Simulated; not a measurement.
The system is CrB2.

```
Cr B
1.0
     2.97000    0.00000    0.00000
    -1.48500    2.57210    0.00000
     0.00000    0.00000    3.07000
Cr B
1 2
Direct
  0.00000 0.00000 0.00000
  0.66667 0.33333 0.50000
  0.33333 0.66667 0.50000
```

- Program: an electronic-structure code
- Task: single point
- Functional: PBE
- Potentials or basis: all-electron LAPW, scalar-relativistic
- Cutoff: 324 eV (chosen from the basis error)
- Basis error allowed: 0.001 eV/atom
- k mesh: 10 × 10 × 9
- Occupations: fermi-dirac, width 0.05 eV
- Spin: collinear spin, ferromagnetic start
- Starting moments: [3.0, 0.0, 0.0] μB

On this cell: pressure -4.4 GPa; largest force under 0.003 eV/Å; net moment 1.24 μB per cell; site moments Cr +1.25; B -0.01 μB; band gap on the k mesh none (metal or under the smearing width).

The same run follows on a disturbed copy (atoms moved at random, drawn with an rms of 0.05 Å):

```xyz
3
Lattice="2.9700 0.0000 0.0000 -1.4850 2.5721 0.0000 0.0000 0.0000 3.0700" Properties=species:S:1:pos:R:3 pbc="T T T"
Cr   -0.0009    0.0522    0.0087
B     1.4756    0.8775    1.4885
B     0.0186    1.6813    1.5774
```

**Question.** What changes?

**Answer.** The energy (extrapolated to zero smearing) moves by +22.2 meV/atom; pressure -3.7 GPa; largest force 1.310 eV/Å; net moment 1.20 μB per cell; site moments Cr +1.19; B -0.01 μB; band gap on the k mesh none (metal or under the smearing width).

Forces on the atoms (eV/Å):
```
Cr   0.039 -0.544 -0.091
B    0.522 -0.567  0.500
B   -0.561  1.111 -0.409
```

Stress tensor (GPa, compression positive):
```
-0.86 -1.52  0.03
-1.52 -4.75 -0.07
 0.03 -0.07 -5.58
```

Caveats: a cell with one magnetic atom can't hold antiferromagnetic order, which such compounds often take.

Of two timed runs behind this (PBE single point; inputs of 3 atoms), the shorter took 8.6 s of wall time and the longer 84 s, on 4 threads of Arm Neoverse V1. Launch command: `dft run input.yaml --threads 4 --pin off --max-ram 12288MiB --backend cpu --events-out ev --progress --plain --runs-dir out`. The hosts were shared, and the program was a development build.
